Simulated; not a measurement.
Crystal: VS2.

```
V S
1.0
     3.26967    0.00000    0.00000
    -1.63483    2.83161    0.00000
     0.00000    0.00000    5.93307
V S
1 2
Direct
  0.00000 0.00000 0.00000
  0.33333 0.66667 0.23938
  0.66667 0.33333 0.76062
```

The cell is a database's computed one.

Base run:

| Property | Result |
| --- | --- |
| Program | unnamed code |
| Functional | LDA |
| Potentials or basis | built-in PAW |
| Cutoff | 420 eV (not typed: the program's choice for these potentials) |
| k mesh | 9 × 9 × 5 |
| Occupations | fermi-dirac, width 0.05 eV |
| Spin | collinear spin, ferromagnetic start |
| Starting moments | [2.0, 0.0, 0.0] μB |

Its results: band gap on the k mesh none (metal or under the smearing width); pressure -8.5 GPa; net moment 0.35 μB per cell; site moments V +0.30; S -0.01 μB; largest force 0.244 eV/Å.

Task: The run is repeated on the same cell with these changes: functional from LDA to PBE. What comes out?

Result: Band gap on the k mesh none (metal or under the smearing width); pressure -0.7 GPa; net moment 0.70 μB per cell; site moments V +0.65; S -0.03 μB; largest force 0.159 eV/Å.

PBE binds less tightly than LDA, so the same cell stands under more pressure.

Caveats: the PAW data sets come from PBE, with cores solved anew for the run's functional, which leaves a small shift of forces and pressure (some runs); this functional lacks dispersion, which binds the layers, so the pressure and a relaxed spacing across them are unreliable (some runs).

Wall time of the runs with 3 atoms in the input: PBE band structure, 6.3 s; LDA band structure, 8.1 s. They ran on 2 threads of Intel Xeon Platinum 8175M (Skylake/Cascade Lake). Launch command: `dft run input.yaml --threads 2 --pin off --max-ram 5632MiB --backend cpu --events-out ev --progress --plain --runs-dir out`. Each time covers all that its run computed. The hosts were shared, and the program was a development build.
